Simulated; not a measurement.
**CrB2: relaxation of cell and atoms with BLYP+D3(BJ)**

CrB2:

```
Cr B
1.0
     2.97000    0.00000    0.00000
    -1.48500    2.57210    0.00000
     0.00000    0.00000    3.07000
Cr B
1 2
Direct
  0.00000 0.00000 0.00000
  0.66667 0.33333 0.50000
  0.33333 0.66667 0.50000
```

```json
{"Program": "unnamed code", "Task": "relaxation of cell and atoms", "Functional": "BLYP", "Dispersion": "D3(BJ)", "Potentials or basis": "built-in PAW", "Cutoff": "420 eV (not typed: the program's choice for these potentials)", "k mesh": "10 × 10 × 9", "Occupations": "fermi-dirac, width 0.05 eV", "Spin": "collinear spin, ferromagnetic start", "Starting moments": "[3.0, 0.0, 0.0] μB"}
```

The relaxed volume is 7.46 Å³/atom, the relaxed cell is a = 2.921 Å, b = 2.921 Å, c = 3.027 Å, α = 90.00°, β = 90.00°, γ = 120.00° and the space group after relaxing (to 0.05 Å) is P6/mmm (No. 191). The energy gained by relaxing is 13.4 meV/atom, the ionic steps are 8 and the pressure after relaxing is 0.0 GPa. The band gap on the k mesh is none (metal or under the smearing width) and the net moment is 1.05 μB per cell. The absolute moment is 1.09 μB per cell and the site moments are Cr +0.98; B -0.00 μB.

The path:
```csv
step,energy change (eV),largest force (eV/Å),volume (Å³)
1,0.0000,0.0000,23.45
2,-0.0318,0.0000,22.88
3,-0.0418,0.0000,22.35
4,-0.0418,0.0000,22.38
5,-0.0418,0.0000,22.38
6,-0.0401,0.0000,22.38
7,-0.0401,0.0000,22.37
8,-0.0401,0.0000,22.37
```

Final structure:
```yaml
crystal:
  lattice:
    - [2.92150, 0.00000, 0.00000]
    - [-1.46075, 2.53009, 0.00000]
    - [0.00000, 0.00000, 3.02691]
  atoms:
    - { symbol: Cr, position: [0.00000, 0.00000, 0.00000] }
    - { symbol: B, position: [0.66667, 0.33333, 0.50000] }
    - { symbol: B, position: [0.33333, 0.66667, 0.50000] }
```

Levels at points of the mesh, in eV from the Fermi level:
Spin up:
```csv
k point,band 7,band 8,band 9,band 10,band 11,band 12,band 13,band 14,band 15,band 16
"(0.00, 0.00, 0.00)",-3.98,-3.74,-2.84,-0.32,-0.32,2.12,2.12,5.57,5.57,7.79
"(0.00, -0.50, 0.00)",-4.20,-4.19,-3.81,-0.72,0.04,0.52,3.49,5.97,7.78,7.90
```
Spin down:
```csv
k point,band 7,band 8,band 9,band 10,band 11,band 12
"(0.00, 0.00, 0.00)",-3.63,-2.82,-2.62,0.30,0.30,2.68
"(0.00, -0.50, 0.00)",-4.18,-3.92,-2.98,-0.12,1.00,1.83
```

Wall time 11 s on 2 threads of Intel(R) Xeon(R) Platinum 8488C (Sapphire Rapids), on a shared host, peak memory 0.41 GiB.

Caveat: the plane-wave basis is chosen anew once the cell has moved, so the energies of steps on either side of that aren't comparable; the pressure holds a Pulay correction of +0.3 GPa for the finite cutoff; a cell with one magnetic atom can't hold antiferromagnetic order, which such compounds often take; pairwise dispersion overbinds metals, which lowers pressure and volume; the PAW data sets come from PBE, with cores solved anew for the run's functional, which leaves a small shift of forces and pressure.
